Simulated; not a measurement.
**Deforming TiGa₃**

```xyz
4
Lattice="-1.8945 1.8945 4.3670 1.8945 -1.8945 4.3670 1.8945 1.8945 -4.3670" Properties=species:S:1:pos:R:3 pbc="T T T"
Ti    0.0000    0.0000    0.0000
Ga    0.0000    0.0000    4.3670
Ga    0.0000    1.8945    2.1835
Ga    1.8945    0.0000    2.1835
```

Atom numbers follow the list: Ti1, Ga2, Ga3, Ga4.

The cell comes from COD entry 1522707, which wasn't checked; take it as a given geometry.

Spin polarisation is left out, and whether a magnetic state lies lower isn't shown here.

Level of theory: DFT, PBEsol, all-electron PAW with datasets made for the crystal, scalar-relativistic.

Sampling and basis: a Γ-centred 14×14×14 k mesh, Fermi–Dirac smearing of 0.05 eV, cutoff 260 eV (chosen by the program for this cell), no spin polarisation.

The unchanged cell is at -3.13 GPa.

In a metal, stresses and small energies carry noise from the k mesh.

x, y and z are the Cartesian axes of the cell as listed; fractional coordinates follow a strain, and an engineering shear is twice the off-diagonal strain component.

(1) One change gave: energy change +5 meV/atom; stress change (xx, yy, zz, yz, xz, xy) 0.20, 0.20, 0.10, 1.56, 1.56, 2.13 GPa, compression positive; change of the force on Ga3 (0.048, -0.048, 0.000) eV/Å. Which change was it?
A. equal xy, yz and zx engineering shear strains of -2 %
B. equal xy, yz and zx engineering shear strains of -1 %
C. equal xy, yz and zx engineering shear strains of +1 %
D. equal xy, yz and zx engineering shear strains of +2 %

Answers

(1) A. For equal xy, yz and zx engineering shear strains of -1 %: energy change +1 meV/atom; stress change (xx, yy, zz, yz, xz, xy) 0.05, 0.05, 0.02, 0.78, 0.78, 1.06 GPa, compression positive; change of the force on Ga3 (0.025, -0.025, 0.000) eV/Å. For equal xy, yz and zx engineering shear strains of +1 %: energy change +1 meV/atom; stress change (xx, yy, zz, yz, xz, xy) 0.05, 0.05, 0.02, -0.78, -0.78, -1.06 GPa, compression positive; change of the force on Ga3 (-0.025, 0.025, 0.000) eV/Å. For equal xy, yz and zx engineering shear strains of +2 %: energy change +5 meV/atom; stress change (xx, yy, zz, yz, xz, xy) 0.20, 0.20, 0.10, -1.56, -1.56, -2.13 GPa, compression positive; change of the force on Ga3 (-0.051, 0.051, 0.000) eV/Å.

Cost: 5 timed runs behind this (inputs of 4 atoms) took 35 s to 2.4 min of wall time each (median 2.3 min), on one thread of AMD EPYC 9R45 (Zen 5) or Intel Xeon 6975P-C (Granite Rapids). Launch command: `dft run input.yaml --threads 1 --pin off --max-ram 4096MiB --backend cpu --events-out ev --progress --plain --runs-dir out`. The hosts were shared, so the times are rough. The program was a development build.
